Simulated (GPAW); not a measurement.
# SiTe2 (P-3m1) in GPAW: reference runs

Aim: a first look at SiTe2 with PBE, on the cell as given and on a disturbed one.

Everything below comes from runs of GPAW 26.7.0. Logs are shortened: lines on timing, memory, paths and dates and some standing lists are left out, and cuts for length are marked. The log counts tension as positive stress, the text compression.

## 1. Starting point

It takes space group P-3m1 (No. 164, trigonal). Conventional cell: a = 3.800 Å, b = 3.800 Å, c = 7.079 Å, α = 90.00°, β = 90.00°, γ = 120.00°. Te (site symmetry 3m) has 3 Si at 2.72 Å as nearest neighbours. Around Si (site symmetry -3m) lie 6 Te at 2.72 Å.

The cell comes from a database or a generator and needn't be the stable form of this composition.

## 2. Single point, PBE

run.py reads:

```python
from ase import Atoms
from ase.dft.bandgap import bandgap
from ase.io import write
from ase.units import Bohr, GPa
from gpaw import GPAW, PW
from gpaw.elf import elf_from_dft_calculation

atoms = Atoms(['Te', 'Te', 'Si'],
              cell=[[3.8004703723, 0.0, 0.0],
                    [-1.9002351861, 3.2913038887, 0.0],
                    [0.0, 0.0, 7.0790864]],
              scaled_positions=[[0.6666666667, 0.3333333333, 0.2265916],
                                [0.3333333333, 0.6666666667, 0.7734084],
                                [0.0, 0.0, 0.0]],
              pbc=True)

calc = GPAW(mode=PW(600),
            xc='PBE',
            kpts={'size': (8, 8, 4), 'gamma': True},
            occupations={'name': 'fermi-dirac', 'width': 0.05},
            nbands=17,
            convergence={'density': 1e-05, 'energy': 1e-05},
            maxiter=150,
            txt='gpaw.txt')
atoms.calc = calc
energy = atoms.get_potential_energy()
forces = atoms.get_forces()
stress = atoms.get_stress()
calc.write('gs.gpw')
write('result.traj', atoms)
print(f'Energy: {energy:.6f} eV')
print('Forces (eV/A):')
print(forces.round(4))
print('Stress (GPa):', (stress / GPa).round(3))
print('Fermi level:', round(calc.get_fermi_level(), 4), 'eV')
print(f'Gap: {bandgap(calc)[0]:.4f} eV, direct: {bandgap(calc, direct=True)[0]:.4f} eV')

# fields on the real-space grid
write('density.cube', atoms, data=calc.get_pseudo_density() * Bohr**3)
write('potential.cube', atoms, data=calc.get_electrostatic_potential())
write('elf.cube', atoms, data=elf_from_dft_calculation(calc).data)
```

Potentials or basis: GPAW PAW data sets (gpaw-data 1.2.1), pw.

On the command line:

```sh
OMP_NUM_THREADS=1 python run.py
```

gpaw.txt:

```text
__  _  _
 | _ |_)|_||  |
 |__||  | ||/\| - 26.7.0

Input parameters:
  mode=PW(ecut=600.0),
  convergence={'density': 1e-05, 'energy': 1e-05},
  kpts=MonkhorstPack(size=(8, 8, 4), gamma=True),
  maxiter=150,
  nbands=17,
  occupations=Occupations(name='fermi-dirac', width=0.05),
  xc=XC(name='PBE')

Diagonalizing LCAO Hamiltonian
Converting LCAO to pw mode

        Te

            Te

       Si

Atoms  # Å, Bohr magnetons
|   | symbol |         x |        y |        z |    initial magnetic moments |
|---|--------|-----------|----------|----------|-----------------------------|
| 0 |     Te |  1.900235 | 1.097101 | 1.604062 | ( 0.0000,  0.0000,  0.0000) |
| 1 |     Te | -0.000000 | 2.194203 | 5.475025 | ( 0.0000,  0.0000,  0.0000) |
| 2 |     Si |  0.000000 | 0.000000 | 0.000000 | ( 0.0000,  0.0000,  0.0000) |

Unit cell  # Å
| periodic |         x |        y |        z |  lengths |     angles |
|----------|-----------|----------|----------|----------|------------|
|      yes |  3.800470 | 0.000000 | 0.000000 | 3.800470 |  90.000000 |
|      yes | -1.900235 | 3.291304 | 0.000000 | 3.800470 |  90.000000 |
|      yes |  0.000000 | 0.000000 | 7.079086 | 7.079086 | 120.000000 |

Number of symmetries: 12
Symmetry operations  # r_c * U_cc + t_c -> r_c
|    | kind |            matrix            |
|----|------|------------------------------|
|  0 |  σ   |  1, 1, 0,  0,-1, 0,  0, 0, 1 |
|  1 |  S6  |  1, 1, 0, -1, 0, 0,  0, 0,-1 |
|  2 |  E   |  1, 0, 0,  0, 1, 0,  0, 0, 1 |
|  3 |  C2  |  1, 0, 0, -1,-1, 0,  0, 0,-1 |
|  4 |  C2  |  0, 1, 0,  1, 0, 0,  0, 0,-1 |
|  5 |  C3  |  0, 1, 0, -1,-1, 0,  0, 0, 1 |
|  6 |  S6  |  0,-1, 0,  1, 1, 0,  0, 0,-1 |
|  7 |  σ   |  0,-1, 0, -1, 0, 0,  0, 0, 1 |
|  8 |  σ   | -1, 0, 0,  1, 1, 0,  0, 0, 1 |
|  9 |  i   | -1, 0, 0,  0,-1, 0,  0, 0,-1 |
| 10 |  C3  | -1,-1, 0,  1, 0, 0,  0, 0, 1 |
| 11 |  C2  | -1,-1, 0,  0, 1, 0,  0, 0,-1 |

BZ-sampling:
  Number of BZ points: 256
  Number of IBZ points: 35

  Monkhorst-Pack size: [8, 8, 4]
  Monkhorst-Pack shift: [0.0625, 0.0625, 0.125]

K-points  # in reciprocal-cell coordinates
|     |                                coordinates |     weight |
|-----|--------------------------------------------|------------|
|   0 | (  0.00000000,   0.00000000,   0.00000000) | 0.00390625 |
|   1 | (  0.00000000,   0.00000000,   0.25000000) | 0.00781250 |
|   2 | (  0.00000000,   0.00000000,   0.50000000) | 0.00390625 |
|   3 | (  0.12500000,   0.00000000,  -0.25000000) | 0.02343750 |
|   4 | (  0.12500000,   0.00000000,   0.00000000) | 0.02343750 |
|   5 | (  0.12500000,   0.00000000,   0.25000000) | 0.02343750 |
|   6 | (  0.12500000,   0.00000000,   0.50000000) | 0.02343750 |
|   7 | (  0.25000000,  -0.12500000,   0.00000000) | 0.02343750 |
|   8 | (  0.25000000,  -0.12500000,   0.25000000) | 0.04687500 |
|   9 | (  0.25000000,  -0.12500000,   0.50000000) | 0.02343750 |
| ... |                                            |            |
|  34 | (  0.50000000,   0.50000000,   0.50000000) | 0.01171875 |

Plane wave coefficients: 2990
Cutoff: 600.0 eV

Spin-components: 1 (collinear spins)
Bands:           17
Projectors:      15
Spin-degeneracy: 2
Datatype:        complex128

Density:
  Valence electrons: 16.0
  Components: 1
  Grid points: [24 24 40]
  Charge: 0.0  # |e|

Potential:
  Grid points: [24 24 40]

species:
  Te:
    name:    Tellurium
    Z:       52.0
    valence: 6
    core:    46
    charge:  0.0  # [|e|]
    compensation charges:
      type: gauss
      rc: 0.36  # [Å]
      lmax: 2
    cutoffs:
      filter: 2.09  # [Å]
      core: 3.17  # [Å]
    projectors
    | kind |    occ | energy [eV] | rcut [Å] |
    |------|--------|-------------|----------|
    |   5s |  2.000 |     -15.089 |    1.180 |
    |   5p |  4.000 |      -5.955 |    1.196 |
    |    s |        |      12.123 |    1.180 |
    |    p |        |      21.256 |    1.196 |
    |    d |        |       0.000 |    1.238 |

    Using partial waves for Te as LCAO basis

  Si:
    name:    Silicon
    Z:       14.0
    valence: 4
    core:    10
    charge:  0.0  # [|e|]
    compensation charges:
      type: gauss
      rc: 0.33  # [Å]
      lmax: 2
    cutoffs:
      filter: 1.86  # [Å]
      core: 2.06  # [Å]
    projectors
    | kind |    occ | energy [eV] | rcut [Å] |
    |------|--------|-------------|----------|
    |   3s |  2.000 |     -10.812 |    1.058 |
    |   3p |  2.000 |      -4.081 |    1.058 |
    |    s |        |      16.399 |    1.058 |
    |    p |        |      23.130 |    1.058 |
    |    d |        |       0.000 |    1.058 |

    Using partial waves for Si as LCAO basis

Reference energy: -377467.711118  # eV

eigensolver:
  PPCG
  Converge bands: occupied
  niter=2

density mixing:
  MSR1-Mixer
  Pratt-step length: 0.05
  Maximum mixing coefficient: 0.75
  Old densities: 10
  SVD Regularization: 0.005
  Good broyden scale: 1.0
  Trust region scale: 1.0
  Backstep threshold: 4.0
  History deletion threshold: 6.0
  Fourier metric: weight=20.0, sigma=0.015

occupation numbers:
  Fermi-Dirac:
    width: 0.0500  # eV

poisson solver:
  ecut: 4800.0  # eV

xc functional:
  name: PBE with 2 nearest neighbor stencil

convergence criteria:
- Maximum integral of absolute [dens]ity change: 1e-05 electrons / valence electron
- Maximum [total energy] change in last 3 cyles: 1e-05 eV / valence electron
- Maximum integral of absolute [eigenst]ate change: 4e-08 eV^2 / valence electron
maximum number of iterations: 150

SCF iterations
|iter     | |      energy | eigst |  dens |
|---------|-|-------------|-------|-------|
|iter:   1| |  -11.717219 | -0.14 |       |
|iter:   2| |  -11.718640 | -2.11 | -1.16 |
|iter:   3| |  -11.705364 | -3.05 | -1.19 |
|iter:   4| |  -11.695512 | -3.38 | -1.62 |
|iter:   5| |  -11.695563 | -4.84 | -2.25 |
|iter:   6| |  -11.695725 | -5.59 | -2.56 |
|iter:   7| |  -11.695732 | -6.73 | -3.41 |
|iter:   8| |  -11.695732c| -7.81c| -4.06 |
|iter:   9| |  -11.695732c| -8.21c| -4.98 |
|iter:  10| |  -11.695732c| -8.77c| -5.50c|

Converged in 10 steps
Energy contributions relative to reference atoms: (reference = -377467.711118)

Energy contributions:
  Kinetic:          17.126084
  Coulomb:         -15.857193
  Zero:              0.268326
  External:          0.000000
  Xc:              -13.227151
  Entropy:          -0.011596
  Spinorbit:         0.000000
  ----------------------------
  Free energy:     -11.701530
  Extrapolated:    -11.695732

dipole moment: (-4.136903, -7.165326, -15.411510)  # |e|*Ang

Fermi level: 5.233
Eigenvalues  # (at kpt = [0.000, 0.000, 0.000])
| band index |      eig [eV] | occ [0-2] |
|------------|---------------|-----------|
|          0 |        -8.174 |     2.000 |
|          1 |        -6.205 |     2.000 |
|          2 |        -1.128 |     2.000 |
|          3 |         4.264 |     2.000 |
|          4 |         4.585 |     2.000 |
|          5 |         4.585 |     2.000 |
[... 9 lines left out ...]
|         15 |        13.364 |     0.000 |
|         16 |        13.597 |     0.000 |

No gap
No difference between direct/indirect transitions

Forces  # eV/Ang
|        x |       y |        z |
|----------|---------|----------|
| -0.00000 | 0.00000 |  0.21284 |  # Te   0
|  0.00000 | 0.00000 | -0.21284 |  # Te   1
|  0.00000 | 0.00000 |  0.00000 |  # Si   2

Stress tensor  # eV/Ang^3
|         x |         y |         z |
|-----------|-----------|-----------|
|  0.000619 | -0.000000 |  0.000000 |
| -0.000000 |  0.000619 |  0.000000 |
|  0.000000 |  0.000000 | -0.009747 |

# Writing to gs.gpw (mode='')
```

Run time: 26 s. Hardware: 1 thread of Arm Neoverse V2, shared host; peak memory 0.2 GiB.

What came out:

| Property | Result |
| --- | --- |
| Free energy | -11.7015 eV |
| Pressure | 0.5 GPa |
| Largest force | 0.213 eV/Å |
| Band gap on the k mesh | none (metal or under the smearing width) |

Forces in eV/Å, atoms in the order of the input:
```
Te   0.000  0.000  0.213
Te   0.000  0.000 -0.213
Si   0.000  0.000  0.000
```

Levels at points of the mesh, in eV from the Fermi level:
```csv
k point,band 4,band 5,band 6,band 7,band 8,band 9,band 10,band 11,band 12,band 13
"(0.00, 0.00, 0.00)",-0.97,-0.65,-0.65,-0.09,-0.09,0.95,3.11,3.31,3.31,4.92
"(0.00, 0.00, 0.50)",-2.52,-0.67,-0.67,-0.04,-0.04,1.71,2.95,3.18,3.18,6.57
"(0.50, 0.50, 0.00)",-5.27,-3.21,-2.85,-1.72,-0.46,-0.17,2.88,3.98,4.26,5.32
"(0.50, 0.50, 0.50)",-5.45,-2.80,-2.65,-1.22,-0.67,-0.62,2.72,3.61,4.00,4.72
```

Caveat: this functional lacks dispersion, which binds the layers, so the pressure and a relaxed spacing across them are unreliable. Spin-orbit coupling is left out, which matters for the levels of Te.

## 3. Single point, PBE (atoms moved at random, drawn with an rms of 0.05 Å)

run.py reads:

```python
from ase.dft.bandgap import bandgap
from ase.io import read, write
from ase.units import GPa
from gpaw import GPAW, PW

atoms = read('SiTe2.xyz')

calc = GPAW(mode=PW(600),
            xc='PBE',
            kpts={'size': (8, 8, 4), 'gamma': True},
            occupations={'name': 'fermi-dirac', 'width': 0.05},
            nbands=17,
            convergence={'density': 1e-05, 'energy': 1e-05},
            maxiter=150,
            txt='gpaw.txt')
atoms.calc = calc
energy = atoms.get_potential_energy()
forces = atoms.get_forces()
stress = atoms.get_stress()
calc.write('gs.gpw')
write('result.traj', atoms)
print(f'Energy: {energy:.6f} eV')
print('Forces (eV/A):')
print(forces.round(4))
print('Stress (GPa):', (stress / GPa).round(3))
print('Fermi level:', round(calc.get_fermi_level(), 4), 'eV')
print(f'Gap: {bandgap(calc)[0]:.4f} eV, direct: {bandgap(calc, direct=True)[0]:.4f} eV')
```

SiTe2.xyz reads:

```xyz
3
Lattice="3.8004703723 0.0000000000 0.0000000000 -1.9002351861 3.2913038887 0.0000000000 0.0000000000 0.0000000000 7.0790864000" Properties=species:S:1:pos:R:3 pbc="T T T"
Te     1.9510341734      1.1341997766      1.6249405713
Te    -0.0482526720      2.1727180578      5.4675465392
Si     0.0031733928      0.0153703892     -0.0031643516
```

Potentials or basis: GPAW PAW data sets (gpaw-data 1.2.1), pw.

On the command line:

```sh
OMP_NUM_THREADS=1 python run.py
```

gpaw.txt:

```text
__  _  _
 | _ |_)|_||  |
 |__||  | ||/\| - 26.7.0

Input parameters:
  mode=PW(ecut=600.0),
  convergence={'density': 1e-05, 'energy': 1e-05},
  kpts=MonkhorstPack(size=(8, 8, 4), gamma=True),
  maxiter=150,
  nbands=17,
  occupations=Occupations(name='fermi-dirac', width=0.05),
  xc=XC(name='PBE')

Diagonalizing LCAO Hamiltonian
Converting LCAO to pw mode

         Te

             Te

       Si

Atoms  # Å, Bohr magnetons
|   | symbol |         x |        y |         z |    initial magnetic moments |
|---|--------|-----------|----------|-----------|-----------------------------|
| 0 |     Te |  1.951034 | 1.134200 |  1.624941 | ( 0.0000,  0.0000,  0.0000) |
| 1 |     Te | -0.048253 | 2.172718 |  5.467547 | ( 0.0000,  0.0000,  0.0000) |
| 2 |     Si |  0.003173 | 0.015370 | -0.003164 | ( 0.0000,  0.0000,  0.0000) |

Unit cell  # Å
| periodic |         x |        y |        z |  lengths |     angles |
|----------|-----------|----------|----------|----------|------------|
|      yes |  3.800470 | 0.000000 | 0.000000 | 3.800470 |  90.000000 |
[... 147 lines left out ...]
|iter:  11| |  -11.688286c| -8.63c| -5.47c|

Converged in 11 steps
Energy contributions relative to reference atoms: (reference = -377467.711118)

Energy contributions:
  Kinetic:          16.186400
  Coulomb:         -15.096924
  Zero:              0.270242
  External:          0.000000
  Xc:              -13.042274
  Entropy:          -0.011461
  Spinorbit:         0.000000
  ----------------------------
  Free energy:     -11.694017
  Extrapolated:    -11.688286

dipole moment: (-4.087557, -6.992297, 15.399500)  # |e|*Ang

Fermi level: 5.264
Eigenvalues  # (at kpt = [0.000, 0.000, 0.000])
| band index |      eig [eV] | occ [0-2] |
|------------|---------------|-----------|
|          0 |        -8.123 |     2.000 |
|          1 |        -6.196 |     2.000 |
|          2 |        -1.169 |     2.000 |
|          3 |         4.226 |     2.000 |
|          4 |         4.439 |     2.000 |
|          5 |         4.853 |     1.999 |
[... 9 lines left out ...]
|         15 |        13.350 |     0.000 |
|         16 |        13.583 |     0.000 |

No gap
No difference between direct/indirect transitions

Forces  # eV/Ang
|        x |        y |        z |
|----------|----------|----------|
| -0.15356 | -0.07709 |  0.03345 |  # Te   0
|  0.16601 |  0.11448 | -0.12411 |  # Te   1
| -0.01245 | -0.03740 |  0.09067 |  # Si   2

Stress tensor  # eV/Ang^3
|        x |         y |         z |
|----------|-----------|-----------|
| 0.002907 |  0.002495 |  0.005408 |
| 0.002495 | -0.000032 |  0.003243 |
| 0.005408 |  0.003243 | -0.005000 |

# Writing to gs.gpw (mode='')
```

Wall time 99 s (1 thread of Arm Neoverse V2, shared host); peak memory 0.34 GiB.

Results:

- Free energy: -11.6940 eV
- Pressure: 0.1 GPa
- Largest force: 0.237 eV/Å
- Band gap on the k mesh: none (metal or under the smearing width)

Forces in eV/Å, atoms in the order of the input:
```
Te  -0.154 -0.077  0.033
Te   0.166  0.114 -0.124
Si  -0.012 -0.037  0.091
```

The run has no spin-orbit coupling, so splittings on Te are missing.
